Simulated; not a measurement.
# Light or heavy electrons for an n-channel?

Plane-wave DFT, PBE, scalar-relativistic PAW potentials, cutoff 420 eV, no spin-orbit coupling; no spin polarisation. Relaxed crystals whose conduction band edge is a single valley at Γ; masses by central differences along the Cartesian axes of the standard setting.

```tsv
crystal	gap (eV)	gap kind	m_x	m_y	m_z (mₑ)
ZnS (F-43m)	2.02	direct	0.168	0.168	0.168
Ga₂O₃ (C2/m)	2.01	indirect	0.22	0.231	0.211
ZnO (P6_3mc)	0.74	direct	0.137	0.137	0.138
NaMgAs (P4/nmm)	0.95	indirect	0.0926	0.0926	0.16
```

Task: Take a film 3 nm thick, normal along z, current along x, at 300 K. Work out the injection velocity, the density-of-states capacitance and the confinement shift.

Result: For a non-degenerate gas v_T = √(2k_BT/πm_x) = 5.38×10⁶ cm/s ÷ √(m_x/mₑ); one valley with both spins has C_Q = e²√(m_x m_y)/πħ² = 66.9 μF/cm² × √(m_x m_y)/mₑ; hard walls lift the first subband by ħ²π²/(2m_z t²) = 376 meV nm² ÷ (t² m_z/mₑ).
| crystal | v_T (10⁷ cm/s) | C_Q (μF/cm²) | shift (meV) |
| --- | --- | --- | --- |
| ZnS (F-43m) | 1.31 | 11.2 | 249 |
| Ga₂O₃ (C2/m) | 1.15 | 15.1 | 198 |
| ZnO (P6_3mc) | 1.45 | 9.2 | 303 |
| NaMgAs (P4/nmm) | 1.77 | 6.2 | 261 |

Task: With a gate oxide of 1 nm equivalent thickness (3.45 μF/cm²), which gives the most current per gate overdrive in the ballistic limit?

Result: The gate capacitance is the series value C_G = 1/(1/C_ox + 1/C_Q), and the current goes as C_G v_T: NaMgAs (P4/nmm) 1.00, ZnO (P6_3mc) 0.93, ZnS (F-43m) 0.88, Ga₂O₃ (C2/m) 0.82 (relative). For an isotropic mass C_G v_T peaks where C_Q = C_ox, at about 0.05 mₑ. This measure doesn't part those within 10 % of the top value: NaMgAs (P4/nmm), ZnO (P6_3mc). C_Q is the degenerate value and v_T the non-degenerate one; at high drain bias only forward-going states fill, which halves C_Q, while degeneracy raises the velocity, so values within about 10 % of each other aren't ranked. Scattering and the charge centroid are left out, and so are side valleys, which confinement lifts less and can make the lowest. Compounds of alkali metals are ruled out in practice, since their ions drift in the gate field. Where the shift is over a third of the gap (ZnO (P6_3mc)) the band isn't parabolic that far up, so the true shift is smaller and the mass larger. Semilocal functionals give gaps too small and so, as a rule, masses too light.

Cost: about 12 core-minutes for the runs cited, on Arm Neoverse V1, Intel Xeon Platinum 8488C (Sapphire Rapids) (shared hosts).